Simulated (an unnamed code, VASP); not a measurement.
**CuO: VASP beside the unnamed code**

Contents of INCAR:

```
PREC = Accurate
ENCUT = 520
EDIFF = 1E-6
ISMEAR = -1
SIGMA = 0.05
LREAL = F
LASPH = T
NELM = 100
ALGO = Normal
ISIF = 2
LWAVE = F
LCHARG = T
GGA = PE
LELF = T
LVHAR = T
NBANDS = 25
```

File KPOINTS:

```
regular mesh
0
Gamma
  6 6 3
```

File POSCAR:

```
CuO
1.0
    2.3055752800     -1.7296126400      0.0728065900
    2.3157556600      1.7435441000      0.0481486400
   -0.7080927800     -0.0389675500      5.1290691300
Cu O
2 2
Direct
    0.0142532200      0.4796454100      0.0604322300
    0.4708797100      0.1540682100      0.4741201700
    0.5692681500      0.2960328600      0.2639427200
    0.4455989200      0.5702535100      0.7015048700
```

Contents of input.yaml:

```yaml
crystal:
  lattice:
    - [2.30557528, -1.72961264, 0.07280659]
    - [2.31575566, 1.7435441, 0.04814864]
    - [-0.70809278, -0.03896755, 5.12906913]
  atoms:
    - { symbol: Cu, position: [0.01425322, 0.47964541, 0.06043223] }
    - { symbol: Cu, position: [0.47087971, 0.15406821, 0.47412017] }
    - { symbol: O, position: [0.56926815, 0.29603286, 0.26394272] }
    - { symbol: O, position: [0.44559892, 0.57025351, 0.70150487] }
hamiltonian:
  xc: pbe
  pseudopotentials: { kind: paw }
kpoints:
  mp_grid: { grid: [6, 6, 3] }
scf:
  occupations: { method: fermi_dirac, width: 0.05 }
output:
  forces: true
  stress: true
  eigenvalues: true
  write_density: true
  write_potential: true
  elf: true
  volumetric_format: npy
```

Alike in both runs: task single point; functional PBE; k mesh 6 × 6 × 3; occupations fermi-dirac, width 0.05 eV; no spin polarisation.

```csv
,VASP,unnamed code
version,VASP 6.6.1,unnamed code
potentials or method,"VASP PAW PBE potentials, release 64 (Cu, O)",unnamed-code PAW
plane-wave cutoff (eV),520,420
valence electrons in the cell,34,50
```

The unnamed code gave:

```
gap on the k mesh at the Fermi level (eV) : none
rms of the force components (eV/Å)        : 17.275
```

Q: Which values does VASP return?

A: gap on the k mesh at the Fermi level (eV): none; rms of the force components (eV/Å): 16.328.

Atom by atom the forces differ by 0.983 eV/Å (rms over components). A gap of «none» marks a metal or a gap that the smearing closes. The two sets of potentials don't hold the same shells in valence.

Caveats: the run has no spin polarisation; the k mesh is coarse (spacing up to 0.41 Å⁻¹), so the values aren't converged (VASP); semilocal functionals often make such compounds metallic where correlation or magnetic order opens a gap, which also shifts bond lengths (VASP); forces of over 1 eV/Å show positions far from the minimum, so gaps and moduli don't describe the material at rest (VASP); the k mesh is coarse (spacing up to 0.41 Å⁻¹), so the values aren't converged, least of all with exact exchange (unnamed code); the cell as given lies far from equilibrium (unnamed code).

Time and hardware:

|  | VASP | unnamed code |
| --- | --- | --- |
| wall time | not given | 5.9 s |
| run on | 1 core | 2 threads |
| processor | Intel Xeon Platinum 8488C (Sapphire Rapids) | Arm Neoverse V1 |
| launch command | `mpirun -np 1 vasp_std > vasp.out` | `dft run input.yaml --threads 2 --pin off --max-ram 5632MiB --backend cpu --events-out ev --progress --plain --runs-dir out` |

Each run was timed once on a shared host, so it is rough. A time includes anything else that the run computed. The unnamed code was a development build. These times show the scale of the cost.
